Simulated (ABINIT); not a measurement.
# TaSeS: single point with PBE

Crystal: TaSeS.

```
Ta Se S
1.0
     3.43333    0.00000    0.00000
    -1.71666    2.97335    0.00000
     0.00000    0.00000    6.39995
Ta Se S
1 1 1
Cartesian
  0.0524 0.0470 0.0697
  1.6929 0.9934 4.7784
  -0.0022 2.0084 1.5906
```

The cell comes from a database or a generator and needn't be the stable form of this composition.

The cell isn't the ideal one: atoms moved at random, drawn with an rms of 0.05 Å.

```yaml
Program: ABINIT 10.8.3 (patched build)
Task: single point
Functional: PBE
Potentials_or_basis: JTH PAW PBE v2.0
Cutoff: 544 eV
k_mesh: 9 × 9 × 4
Occupations: fermi-dirac, width 0.05 eV
Spin: no spin polarisation
```

```
Pressure                                              : -0.3 GPa
Largest force                                         : 0.652 eV/Å
Band gap on the k mesh                                : none (metal or under the smearing width)
Valence electrons inside the program's atomic spheres : Ta 10.48; Se 4.00; S 3.59
```

Forces on the atoms (eV/Å):
```
Ta  -0.468 -0.226  0.393
Se   0.310  0.199 -0.052
S    0.159  0.027 -0.341
```

Stress tensor (GPa, compression positive):
```
-0.05  0.27 -0.69
 0.27 -0.58 -0.70
-0.69 -0.70 -0.41
```

Levels at points of the mesh, in eV from the Fermi level:
```csv
k point,band 9,band 10,band 11,band 12,band 13,band 14,band 15,band 16,band 17
"(0.00, 0.00, 0.00)",-3.43,-1.50,-0.45,-0.41,0.05,0.31,0.41,3.73,3.77
"(0.00, 0.00, 0.50)",-3.44,-3.24,-0.49,-0.49,0.28,0.37,0.80,3.98,4.00
```

Run time: 3.9 min on 1 thread of Arm Neoverse V1, on a shared host, peak memory 0.28 GiB.

Spin-orbit coupling is left out, which matters for the levels of Ta.
